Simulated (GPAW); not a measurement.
TePd:

```
Te Pd
1.0
     4.15210    0.00000    0.00000
    -2.07605    3.59582    0.00000
     0.00000    0.00000    5.67190
Te Pd
2 2
Direct
  0.66667 0.33333 0.75000
  0.33333 0.66667 0.25000
  0.00000 0.00000 0.50000
  0.00000 0.00000 0.00000
```

| Property | Result |
| --- | --- |
| Program | GPAW 26.7.0 |
| Task | relaxation of cell and atoms |
| Functional | PBEsol |
| Dispersion | D3 |
| Potentials or basis | PAW data sets generated in the run's folder for this functional |
| Cutoff | 600 eV |
| Basis | pw |
| k mesh | 5 × 5 × 3 |
| Occupations | fermi-dirac, width 0.05 eV |
| Spin | no spin polarisation |

At the start: pressure -4.0 GPa; volume 21.17 Å³/atom.

Problem. Where does the relaxation end?

Solution. Over 8 steps the energy falls by 10.3 meV/atom and the volume is 20.42 Å³/atom (-3.6 %); space group P6_3/mmc (No. 194, to 0.05 Å).

Step by step:
```tsv
step	energy change (eV)	largest force (eV/Å)	pressure (GPa)	volume (Å³)
1	0.0000	0.0000	-4.03	84.68
2	-0.0115	0.0000	-3.45	84.20
3	-0.0402	0.0000	0.25	81.50
4	-0.0404	0.0000	0.01	81.66
5	-0.0404	0.0000	-0.04	81.69
6	-0.0408	0.0000	-0.19	81.79
7	-0.0410	0.0000	-0.15	81.75
8	-0.0411	0.0000	-0.04	81.67
```

Final structure:
```
Te Pd
1.0
     4.11479    0.00000    0.00000
    -2.05739    3.56351    0.00000
     0.00000    0.00000    5.56991
Te Pd
2 2
Direct
  0.66667 0.33333 0.75000
  0.33333 0.66667 0.25000
  0.00000 0.00000 0.50000
  0.00000 0.00000 0.00000
```

Caveat: the k mesh is coarse (spacing up to 0.37 Å⁻¹), so the values aren't converged; the real-space grid changes only in steps as the cell moves; pairwise dispersion overbinds metals, which lowers pressure and volume.

Cost: the PBEsol+D3 cell relaxation behind this (4 atoms in its input) took 5.5 min (wall time) on one thread of Intel Xeon at 2.5 GHz (Skylake/Cascade Lake). The host was shared with other jobs.
